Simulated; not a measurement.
Input of a run:

The input input.yaml:

```yaml
crystal:
  lattice:
    - [3.639, 0.0, 0.0]
    - [-1.8195, 3.1514664444, 0.0]
    - [0.0, 0.0, 5.868]
  atoms:
    - { symbol: Sn, position: [0.0, 0.0, 0.0] }
    - { symbol: S, position: [0.6666666667, 0.3333333333, 0.75] }
    - { symbol: S, position: [0.3333333333, 0.6666666667, 0.25] }
hamiltonian:
  xc: pbe
  pseudopotentials: { kind: paw }
  dispersion: d4
kpoints:
  mp_grid: { grid: [8, 8, 5] }
scf:
  occupations: { method: fermi_dirac, width: 0.05 }
output:
  forces: true
  stress: true
relax:
  f_tol: 0.01
  max_steps: 40
  cell: { stress_tol: 0.05 }
```

Potentials or basis: built-in PAW.

Command:

```bash
$ dft run input.yaml --threads 2 --pin off --max-ram 5632MiB --backend cpu --events-out ev --progress --plain --runs-dir out
```

Q: What does it give for the relaxed volume?

A: 22.55 Å³/atom.

Q: What does it give for the space group after relaxing (to 0.05 Å)?

A: P-3m1 (No. 164).

Forces in eV/Å, atoms in the order of the input:
```
Sn   0.000  0.000  0.000
S    0.000  0.000 -0.002
S    0.000  0.000  0.002
```

Caveat: the plane-wave basis is chosen anew once the cell has moved, so the energies of steps on either side of that aren't comparable. Zero-point motion and thermal expansion aren't in these numbers.

Run time: the PBE+D4 cell relaxation behind this (3 atoms in its input) needed 21 s (wall time) on 2 threads of Intel Xeon at 2.5 GHz (Skylake/Cascade Lake), with a peak memory of 0.39 GiB. The host was shared with other jobs. The program was a development build.
